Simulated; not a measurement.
All numbers below come from DFT PBE, scalar-relativistic, plane waves, PAW. Cutoff 420 eV, Γ-centred meshes of about 0.25 Å⁻¹ or finer for metals and 0.3 Å⁻¹ for insulators (2π included), Gaussian smearing. No spin polarisation. Cell and atoms relax within the symmetry of the start, first on a coarse mesh.

One candidate of a structure search for Mg2Ge was built on the sites of a database cell of Mn2Ge (P6_3/mmc), with a guessed size:

```yaml
crystal:
  lattice:
    - [4.42557, 0.00000, 0.00000]
    - [-2.21279, 3.83266, 0.00000]
    - [0.00000, 0.00000, 5.39726]
  atoms:
    - { symbol: Mg, position: [0.00000, 0.00000, 0.50000] }
    - { symbol: Mg, position: [0.00000, 0.00000, 0.00000] }
    - { symbol: Mg, position: [0.66667, 0.33333, 0.25000] }
    - { symbol: Mg, position: [0.33333, 0.66667, 0.75000] }
    - { symbol: Ge, position: [0.66667, 0.33333, 0.75000] }
    - { symbol: Ge, position: [0.33333, 0.66667, 0.25000] }
```

Q: Where does the relaxation end?

A: It goes from P6_3/mmc at 15.3 Å³/atom to P6_3/mmc at 19.9 Å³/atom, and is of the Ni2In type. Conventional cell: a = 4.718 Å, c = 6.184 Å. Around Mg on a site of symmetry -3m lie 8 Mg at 3.09–3.13 Å and 6 Ge at 3.13 Å; around Mg on a site of symmetry -6m2 lie 3 Ge at 2.72 Å, 2 Ge at 3.09 Å and 6 Mg at 3.13 Å; Ge has 3 Mg at 2.72 Å and 8 Mg at 3.09–3.13 Å.

```cif
data_structure
_symmetry_space_group_name_H-M 'P6_3/mmc'
_symmetry_Int_Tables_number 194
_cell_length_a 4.7179
_cell_length_b 4.7179
_cell_length_c 6.1835
_cell_angle_alpha 90.000
_cell_angle_beta 90.000
_cell_angle_gamma 120.000
_cell_volume 119.20
loop_
_atom_site_label
_atom_site_type_symbol
_atom_site_symmetry_multiplicity
_atom_site_Wyckoff_symbol
_atom_site_fract_x
_atom_site_fract_y
_atom_site_fract_z
_atom_site_occupancy
Mg1 Mg 2 a 0.00000 0.00000 0.50000 1
Mg2 Mg 2 d 0.66667 0.33333 0.25000 1
Ge1 Ge 2 c 0.66667 0.33333 0.75000 1
```

Q: Compare it with the best structure found for Mg2Ge at this level.

A: It lies 154 meV/atom above the lowest cell, into which a cell as deposited in COD also relaxes. That cell is of the anti-fluorite type. Space group Fm-3m (No. 225), cubic, a = 6.422 Å. Mg is surrounded by 4 Ge at 2.78 Å and 6 Mg at 3.21 Å; around Ge lie 8 Mg at 2.78 Å. Counting Ge atoms around Mg (those within 1.25 times the shortest such distance or 1.15 times the sum of covalent radii; a plus sign parts nearer from farther groups; the shortest distance is added where it is long for a bond; a slash parts the counts of unlike sites), the guess's end has Mg 3+2/6 from 3.1 Å and the lowest cell has Mg 4. The lowest cell has 22.1 Å³/atom and a gap of 0.17 eV on its mesh, against no gap for the guess's end.

Kohn–Sham gaps at this level usually fall short of measured ones. Small gaps are read on the mesh alone, and bands can cross between its points. The guess's end is held by its symmetry and can be a saddle point. Forms with larger cells weren't tried and may lie lower. Some structure types and database cells were kept out of the candidates from the start, so a known form may be missing.

Run times: 5 of the runs behind this (PBE cell relaxation; inputs of 3 to 6 atoms) needed 21 to 82 s of wall time each (median 26 s), on one thread of Intel Xeon at 2.5 GHz (Skylake/Cascade Lake). Launch command: `dft run input.yaml --threads 1 --pin off --max-ram 2560MiB --backend cpu --events-out ev --progress --plain --runs-dir out`. The hosts were shared with other jobs. The program was a development build.
